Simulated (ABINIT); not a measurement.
# NiTeSe (P3m1) in ABINIT: optical spectrum with LDA

Aim: the optical spectrum of NiTeSe with LDA.

Program: ABINIT 10.8.3 (patched build). These are calculated values, not measurements. Logs are shortened: lines on timing, memory, paths and dates and some standing lists are left out, and cuts for length are marked. The log counts tension as positive stress, the text compression.

**1. Starting point**

The structure is trigonal, space group P3m1 (No. 156). The conventional cell has a = 3.719 Å, b = 3.719 Å, c = 5.157 Å, α = 90.00°, β = 90.00°, γ = 120.00°. Around Te (site symmetry 3m) lie 3 Ni at 2.54 Å. Around Se (site symmetry 3m) lie 3 Ni at 2.44 Å. Ni (site symmetry 3m) has 3 Se at 2.44 Å and 3 Te at 2.54 Å as nearest neighbours.

The cell comes from a database or a generator and needn't be the stable form of this composition.

**2. Optical spectrum, LDA, collinear spin, ferromagnetic start**

Contents of run.abi:

```
# Datasets
ndtset 3

# Pseudopotentials
pp_dirpath "./"
pseudos "Te.upf, Se.upf, Ni.upf"

# Structure
acell 3*1.0
rprim
     7.0286815257     0.0000000000     0.0000000000
    -3.5143407629     6.0870167565     0.0000000000
     0.0000000000     0.0000000000     9.7448897340
ntypat 3
znucl 52 34 28
natom 3
typat 1 2 3
xred
            2/3            1/3   0.7493096600
            1/3            2/3   0.2378226800
            0.0            0.0   0.0128676500

# Plane-wave basis
ecut 46.0

# k points
ngkpt 8 8 6
nshiftk 1
shiftk 0.0 0.0 0.5
istwfk *1

# Exchange and correlation
ixc 7

# Bands and occupations
occopt 3
tsmear 0.00183747

# Spin
nsppol 2
spinat
     0.0000000000     0.0000000000     0.0000000000
     0.0000000000     0.0000000000     0.0000000000
     0.0000000000     0.0000000000     1.0000000000

# SCF cycle
nstep 80

# Output
iomode 3
prteig 0
prtebands 0

# Dataset 1: ground state
nband1 31
tolvrs1 1.0e-12
prtden1 1
prtwf1 0
kptopt1 1

# Dataset 2: empty bands at fixed density
iscf2 -3
getden2 1
nband2 37
nbdbuf2 4
tolwfr2 1.0e-12
nstep2 120
prtden2 0
kptopt2 1

# Dataset 3: wave functions and velocity matrix elements in the full zone
optdriver3 8
wfk_task3 "wfk_optics_fullbz"
getwfk3 2
nband3 33
kptopt3 1
prtevk3 1
inclvkb3 2
```

Contents of optic.abi:

```
&FILES
 ddkfile_1 = 'runo_DS3_1_EVK.nc',
 ddkfile_2 = 'runo_DS3_2_EVK.nc',
 ddkfile_3 = 'runo_DS3_3_EVK.nc',
 wfkfile = 'runo_DS3_WFK.nc'
/
&PARAMETERS
 broadening = 0.007350,
 domega = 0.002,
 maxomega = 0.8,
 scissor = 0.000000,
 tolerance = 0.002
/
&COMPUTATIONS
 num_lin_comp = 2,
 lin_comp = 11,33,
 num_nonlin_comp = 0
/
```

Potentials or basis: PseudoDojo NC SR LDA v0.4.1 standard.

Run with:

```bash
$ mpirun --bind-to none -np 4 abinit run.abi > log 2>&1
$ optic optic.abi > optic.log 2>&1
```

run.abo:

```text
.Version 10.8.3 of ABINIT
 DATASET    1 : space group P3 m 1 (#156); Bravais hP (primitive hexag.)
================================================================================
 Values of the parameters that define the memory need for DATASET  1.
     intxc =       0    ionmov =       0      iscf =       7    lmnmax =       6
     lnmax =       6     mgfft =      60  mpssoang =       3    mqgrid =    3001
     natom =       3  nloc_mem =       1    nspden =       2   nspinor =       1
    nsppol =       2      nsym =       6    n1xccc =    2501    ntypat =       3
    occopt =       3   xclevel =       1
       mpw =        6236          nfft =      121500          nkpt =          45
================================================================================
================================================================================
[... 13 lines left out ...]
 DATASET    3 : space group P3 m 1 (#156); Bravais hP (primitive hexag.)
================================================================================
 Values of the parameters that define the memory need for DATASET  3.
     intxc =       0    ionmov =       0      iscf =       7    lmnmax =       6
     lnmax =       6     mgfft =      60  mpssoang =       3    mqgrid =    3001
     natom =       3  nloc_mem =       1    nspden =       2   nspinor =       1
    nsppol =       2      nsym =       6    n1xccc =    2501    ntypat =       3
    occopt =       3   xclevel =       1
       mpw =        6236          nfft =      121500          nkpt =          45
================================================================================
================================================================================

--------------------------------------------------------------------------------
------------- Echo of variables that govern the present computation ------------
--------------------------------------------------------------------------------
 -outvars: echo values of preprocessed input variables --------
            acell      1.0000000000E+00  1.0000000000E+00  1.0000000000E+00 Bohr
              amu      1.27600000E+02  7.89600000E+01  5.86900000E+01
             ecut      4.60000000E+01 Hartree
           getden1          0
           getden2          1
           getden3          0
           getwfk1          0
           getwfk2          0
           getwfk3          2
             iscf1          7
             iscf2         -3
             iscf3          7
              ixc           7
           jdtset        1    2    3
         kptrlatt        8    0    0      0    8    0      0    0    6
          kptrlen      5.62294522E+01
            natom           3
            nband1         31
            nband2         37
            nband3         33
           nbdbuf1          0
           nbdbuf2          4
           nbdbuf3          0
           ndtset           3
            ngfft          45      45      60
             nkpt          45
           nspden           2
           nsppol           2
            nstep1         80
            nstep2        120
            nstep3         80
             nsym           6
           ntypat           3
           occopt           3
        optdriver1          0
        optdriver2          0
        optdriver3          8
           prtden1          1
           prtden2          0
           prtden3          1
        prtebands           0
           prteig           0
           prtevk1          0
           prtevk2          0
           prtevk3          1
            prtwf1          0
            prtwf2          1
            prtwf3          1
            rprim      7.0286815257E+00  0.0000000000E+00  0.0000000000E+00
                      -3.5143407629E+00  6.0870167565E+00  0.0000000000E+00
                       0.0000000000E+00  0.0000000000E+00  9.7448897340E+00
           shiftk      0.00000000E+00  0.00000000E+00  5.00000000E-01
          spgroup         156
           spinat      0.0000000000E+00  0.0000000000E+00  0.0000000000E+00
                       0.0000000000E+00  0.0000000000E+00  0.0000000000E+00
                       0.0000000000E+00  0.0000000000E+00  1.0000000000E+00
           tolvrs1     1.00000000E-12
[... 345 lines left out ...]
    1 Te   2.00000     5.964920     5.964920     11.929841    -0.000000
    2 Se   2.00000     6.593250     6.593250     13.186499    -0.000000
    3 Ni   2.00000     8.193287     8.193287     16.386574     0.000000
 ------------------------------------------------------------------------------------------------------------
  Sum:                20.751457    20.751457     41.502914     0.000000
 Total magnetization (from the atomic spheres):                0.000000
 Total magnetization (exact up - dn):                          0.000000

================================================================================

 ----iterations are completed or convergence reached----

 Mean square residual over all n,k,spin=   55.057E-14; max=  99.989E-14
 reduced coordinates (array xred) for    3 atoms
       0.666666666667      0.333333333333      0.749309660000
       0.333333333333      0.666666666667      0.237822680000
       0.000000000000      0.000000000000      0.012867650000

 cartesian coordinates (angstrom) at end:
    1      1.85970904177722     1.07370351591309     3.86402024780884
    2     -0.00000000001764     2.14740703182617     1.22639770973747
    3      0.00000000000000     0.00000000000000     0.06635555738293
 length scales=  1.000000000000  1.000000000000  1.000000000000 bohr
              =  0.529177210544  0.529177210544  0.529177210544 angstroms
 Eigenvalues (hartree) for nkpt=  45  k points, SPIN UP:
 kpt#   1, nband= 37, wtk=  0.00521, kpt=  0.0000  0.0000  0.0833 (reduced coord)
  -3.53645   -2.09698   -2.09698   -2.09514   -1.53129   -1.53071   -1.53071   -1.52890
  -1.52890   -1.12730   -1.12710   -1.12710   -1.12655   -1.12655   -0.29755   -0.18260
   0.02132    0.09765    0.09765    0.16077    0.16077    0.18142    0.24023    0.24023
   0.28689    0.28689    0.29843    0.38232    0.45817    0.49948    0.49948    0.61712
   0.62158    0.62158    0.64676    0.64676    0.67756
      occupation numbers for kpt#   1
   1.00000    1.00000    1.00000    1.00000    1.00000    1.00000    1.00000    1.00000
   1.00000    1.00000    1.00000    1.00000    1.00000    1.00000    1.00000    1.00000
   1.00000    1.00000    1.00000    1.00000    1.00000    1.00000    0.53506    0.53506
   0.00000    0.00000    0.00000    0.00000    0.00000    0.00000    0.00000    0.00000
   0.00000    0.00000    0.00000    0.00000    0.00000
 prteigrs : prtvol=0 or 1, do not print more k-points.

 Eigenvalues (hartree) for nkpt=  45  k points, SPIN DOWN:
 kpt#   1, nband= 37, wtk=  0.00521, kpt=  0.0000  0.0000  0.0833 (reduced coord)
  -3.53645   -2.09698   -2.09698   -2.09514   -1.53129   -1.53071   -1.53071   -1.52890
  -1.52890   -1.12730   -1.12710   -1.12710   -1.12655   -1.12655   -0.29755   -0.18260
   0.02132    0.09765    0.09765    0.16077    0.16077    0.18142    0.24023    0.24023
   0.28689    0.28689    0.29843    0.38232    0.45817    0.49948    0.49948    0.61712
   0.62158    0.62158    0.64676    0.64676    0.67756
      occupation numbers for kpt#   1
   1.00000    1.00000    1.00000    1.00000    1.00000    1.00000    1.00000    1.00000
   1.00000    1.00000    1.00000    1.00000    1.00000    1.00000    1.00000    1.00000
   1.00000    1.00000    1.00000    1.00000    1.00000    1.00000    0.53506    0.53506
   0.00000    0.00000    0.00000    0.00000    0.00000    0.00000    0.00000    0.00000
   0.00000    0.00000    0.00000    0.00000    0.00000
 prteigrs : prtvol=0 or 1, do not print more k-points.

--- !EnergyTerms
iteration_state     : {dtset: 2, }
comment             : Components of total free energy in Hartree
kinetic             :  2.14077387375408E+02
hartree             :  1.27960310981551E+02
xc                  : -6.93042112055023E+01
Ewald energy        : -2.15694668938753E+02
psp_core            :  1.00988899221139E+01
local_psp           : -3.53975622120401E+02
non_local_psp       : -1.06671923755227E+02
internal            : -3.93509837740810E+02
'-kT*entropy'       : -4.18782979705296E-04
total_energy        : -3.93510256523790E+02
...

--- !EnergyTermsDC
iteration_state     : {dtset: 2, }
comment             : '"Double-counting" decomposition of free energy'
band_energy         : -4.46824129010373E+01
Ewald energy        : -2.15694668938753E+02
psp_core            :  1.00988899221139E+01
xc_dc               : -1.43231644495521E+02
internal            : -3.93509836413197E+02
'-kT*entropy'       : -4.18782979705296E-04
total_energy_dc     : -3.93510255196177E+02
...

================================================================================
== DATASET  3 ==================================================================

--- !DatasetInfo
iteration_state: {dtset: 3, }
dimensions: {natom: 3, nkpt: 45, mband: 33, nsppol: 2, nspinor: 1, nspden: 2, mpw: 6236, }
cutoff_energies: {ecut:  46.0, pawecutdg:  -1.0, }
electrons: {nelect:   5.00000000E+01, charge:   0.00000000E+00, occopt:   3.00000000E+00, tsmear:   1.83747000E-03, }
meta: {optdriver: 8, wfk_task: 7, }
...

 mkfilename : getwfk/=0, take file _WFK from output of DATASET   2.

 Exchange-correlation functional for the present dataset will be:
  LDA: Perdew-Wang 92 LSD fit to Ceperley-Alder data - ixc=7
  J.P.Perdew and Y.Wang, PRB 45, 13244 (1992)

--------------------------------------------------------------------------------

 Computation of velocity matrix elements (DDK)

 Parameters extracted from the Abinit header:
    ecut:     46.0
    nkpt:    384
    mband:   37
    nsppol:  2
    nspinor: 1
    useylm:  0
    inclvkb: 2
    bmin: 1, bmax: 37
    Computing diagonal and off-diagonal matrix elements
    Between band index bmin: 1, bmax: 37

== END DATASET(S) ==============================================================
================================================================================

 -outvars: echo values of variables after computation  --------
            acell      1.0000000000E+00  1.0000000000E+00  1.0000000000E+00 Bohr
           etotal1    -3.9351025520E+02
           etotal2    -3.9351025520E+02
           etotal3     0.0000000000E+00
            fcart1     2.0431676227E-28  1.1796233769E-28  3.7976120627E-03
                       2.0431676227E-28 -5.8981168846E-28 -5.4040054826E-03
                      -4.0863352454E-28  4.7184935077E-28  1.6063934199E-03
            fcart3     0.0000000000E+00  0.0000000000E+00  0.0000000000E+00
                       0.0000000000E+00  0.0000000000E+00  0.0000000000E+00
                       0.0000000000E+00  0.0000000000E+00  0.0000000000E+00
            rprim      7.0286815257E+00  0.0000000000E+00  0.0000000000E+00
                      -3.5143407629E+00  6.0870167565E+00  0.0000000000E+00
                       0.0000000000E+00  0.0000000000E+00  9.7448897340E+00
           strten1     1.8499919990E-04  1.8499919883E-04  1.9757001497E-04
                       0.0000000000E+00  0.0000000000E+00  2.0049163489E-13
           strten3     0.0000000000E+00  0.0000000000E+00  0.0000000000E+00
                       0.0000000000E+00  0.0000000000E+00  0.0000000000E+00
           xangst      1.8597090418E+00  1.0737035159E+00  3.8640202478E+00
                      -1.7638712495E-11  2.1474070318E+00  1.2263977097E+00
                       0.0000000000E+00  0.0000000000E+00  6.6355557383E-02
             xred      6.6666666667E-01  3.3333333333E-01  7.4930966000E-01
                       3.3333333333E-01  6.6666666667E-01  2.3782268000E-01
                       0.0000000000E+00  0.0000000000E+00  1.2867650000E-02
 Calculation completed.
```

It took 9.7 min on 4 MPI ranks of Arm Neoverse V2, shared host; peak memory 3.8 GiB.

What came out:

| Quantity | Value |
| --- | --- |
| Free energy | -10707.9595 eV |
| Pressure | -5.6 GPa |
| Largest force | 0.278 eV/Å |
| Net moment | 0.00 μB per cell |

Forces in eV/Å, atoms in the order of the input:
```
Te   0.000  0.000  0.195
Se   0.000  0.000 -0.278
Ni   0.000  0.000  0.083
```

Dielectric function (mean over the directions given):
| energy (eV) | real part | imaginary part |
| --- | --- | --- |
| 0.33 | 55.36 | 22.70 |
| 1.31 | 5.19 | 27.53 |
| 2.29 | -4.85 | 13.68 |
| 3.37 | -1.19 | 8.50 |
| 4.35 | -0.28 | 5.90 |
| 5.44 | 0.43 | 4.92 |
| 6.42 | 1.15 | 5.43 |
| 7.51 | 0.12 | 4.45 |
| 8.49 | 0.00 | 4.31 |
| 9.58 | -1.07 | 3.47 |
| 10.56 | -1.43 | 2.96 |
| 11.65 | -1.34 | 2.23 |
| 12.63 | -1.02 | 1.63 |
| 13.71 | -0.98 | 1.32 |
| 14.69 | -0.86 | 0.97 |
| 15.78 | -0.66 | 0.66 |
| 16.76 | -0.51 | 0.44 |
| 17.85 | -0.32 | 0.25 |
| 18.83 | -0.16 | 0.16 |
| 19.92 | 0.02 | 0.08 |

Caveat: the intraband (Drude) term is left out; small starting moments can end in a higher magnetic state in this program; spectra need much finer meshes, so this one isn't converged; independent-particle spectra lack excitons. The run has no spin-orbit coupling, so splittings on Te are missing.
